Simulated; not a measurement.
# ZrH: further runs on the relaxed cell

One table from this session's results is given with a row withheld; the runs are named, their logs left out.

Program: an electronic-structure code. Level of theory: DFT PBEsol, scalar-relativistic, plane waves, PAW. These are calculated values, not measurements.

1 further run of the same task is left out (set aside as unsound or not needed).

### Starting point

Symmetry: P4_2/mmc, No. 131, tetragonal system. The conventional cell has a = 3.190 Å, b = 3.190 Å, c = 4.991 Å, α = 90.00°, β = 90.00°, γ = 90.00°. Around Zr (site symmetry mmm) lie 4 H at 2.03 Å. H (site symmetry -4m2) is surrounded by 4 Zr at 2.03 Å.

Structure file:

```
Zr H
1.0
     3.19028    0.00000    0.00000
     0.00000    3.19028    0.00000
     0.00000    0.00000    4.99051
Zr H
2 2
Cartesian
  0.0000 1.5951 0.0000
  1.5951 0.0000 2.4953
  0.0000 0.0000 3.7429
  0.0000 0.0000 1.2476
```

This cell was relaxed beforehand with the same method: volume 12.70 Å³/atom, gap on the mesh none (metal).

Set-up of the first run:

Contents of input.yaml:

```yaml
crystal:
  lattice:
    - [3.1902763254, 0.0, 0.0]
    - [0.0, 3.1902763254, 0.0]
    - [0.0, 0.0, 4.9905072829]
  atoms:
    - { symbol: Zr, position: [0.0, 0.5, 0.0] }
    - { symbol: Zr, position: [0.5, 0.0, 0.5] }
    - { symbol: H, position: [0.0, 0.0, 0.75] }
    - { symbol: H, position: [0.0, 0.0, 0.25] }
basis:
  ecutwfc: 420
kpoints:
  mp_grid: { grid: [14, 14, 8] }
  band_path:
    path:
      - [[0.0, 0.0, 0.0], [0.0, 0.5, 0.0], [0.5, 0.5, 0.0], [0.0, 0.0, 0.0], [0.0, 0.0, 0.5], [0.0, 0.5, 0.5], [0.5, 0.5, 0.5], [0.0, 0.0, 0.5]]
      - [[0.0, 0.5, 0.0], [0.0, 0.5, 0.5]]
      - [[0.5, 0.5, 0.0], [0.5, 0.5, 0.5]]
    npoints: 14
hamiltonian:
  xc: pbesol
scf:
  occupations: { method: gaussian, width: 0.1 }
  n_extra_bands: 10
output:
  forces: true
  stress: true
  eigenvalues: true
  populations: true
  dos: { projected: true, de: 0.02, nscf_kmesh: { grid: [21, 21, 12] } }
  bader: true
  write_density: true
  write_potential: true
  elf: true
  volumetric_format: npy
```

Launch:

```sh
$ dft run input.yaml --threads 1 --pin off --max-ram 2560MiB --backend cpu --events-out ev --progress --plain --runs-dir out
```

Steps of the session up to this table: Static run: bands, density of states and charges; The cell as listed, for comparison; Volume × 0.97; The cell scaled to 1.03 of its volume; The cell scaled to 0.94 of its volume; The cell scaled to 1.06 of its volume; Point at V/V0 = 0.91; Volume × 1.10; The cell scaled to 0.88 of its volume.

One table of the session follows, with a row left open; its other results are not shown here.

It belongs to the step «Equation of state». 

| volume (Å³/atom) | energy above the lowest point (meV/atom) | pressure (GPa) |
| --- | --- | --- |
| 11.174 | 84.9 | 19.56 |
| 11.555 | 45.4 | 13.66 |
| 11.936 | ? | ? |
| 12.317 | 4.6 | 3.94 |
| 12.698 | 0.0 | 0.01 |
| 13.079 | 4.2 | -3.40 |
| 13.460 | 15.9 | -6.37 |
| 13.968 | 41.7 | -9.71 |

Estimate the missing values for volume (Å³/atom) = 11.936.

Worked estimate for «energy above the lowest point (meV/atom)». A straight line through the neighbours (11.555, 45.4) and (12.317, 4.6) gives 45.4 + (4.6 − 45.4) × (11.936 − 11.555) / (12.317 − 11.555) = 25.0; a parabola fitted to 4 rows on both sides gives 19.2.

As computed: energy above the lowest point (meV/atom): 19.2; pressure (GPa): 8.46. In «energy above the lowest point (meV/atom)» the line misses by +5.8 and the parabola by 0.0.

Wall-clock times with 4 atoms in the input, where recorded: PBEsol fixed-volume relaxation (7 runs), 24 to 27 s each; PBEsol single point (2 runs), 8.6 to 47 s each; PBEsol cell relaxation, 38 s. They ran on one thread of Arm Neoverse V2. This isn't a like-for-like benchmark. The hosts were shared, so the times are rough. The program was a development build.
